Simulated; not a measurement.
YbNi2:

```xyz
6
Lattice="0.0000 3.5495 3.5495 3.5495 0.0000 3.5495 3.5495 3.5495 0.0000" Properties=species:S:1:pos:R:3 pbc="T T T"
Yb    5.3243    5.3243    5.3243
Yb    3.5495    3.5495    3.5495
Ni    2.6621    0.8874    2.6621
Ni    2.6621    2.6621    0.8874
Ni    0.8874    2.6621    2.6621
Ni    0.8874    0.8874    0.8874
```

Program: an electronic-structure code. Alike in all runs: task band structure; potentials or basis built-in PAW; cell as given; smearing fermi-dirac 0.05 eV.

**Question.** Order these runs on this cell by their pressure, lowest first.
A. level PBEsol; spin non-collinear, ferromagnetic start, SOC; k mesh 5 × 5 × 5; cutoff (eV) 420
B. level r2SCAN; spin collinear, ferromagnetic start; k mesh 7 × 7 × 7; cutoff (eV) 500
C. level LDA; spin collinear, ferromagnetic start; k mesh 7 × 7 × 7; cutoff (eV) 420

**Answer.** C (-9.8 GPa), A (-5.2 GPa), B (-2.3 GPa).

Caveats: the PAW data sets come from PBE, with cores solved anew for the run's functional, which leaves a small shift of forces and pressure; the starting moments weren't kept (some runs); the magnetic or orbital state may not be the lowest (some runs); the thresholds are loose for stress (some runs).

Runs at the PBE level aren't shown here.

Wall time of the runs with 6 atoms in the input: LDA band structure, 2.2 min; r2SCAN band structure, 4.8 min; PBEsol band structure with spin-orbit coupling, 18 min. They ran on 2 threads of Intel Xeon at 2.5 GHz (Skylake/Cascade Lake). Each time covers all that its run computed. The hosts were shared, and the program was a development build.
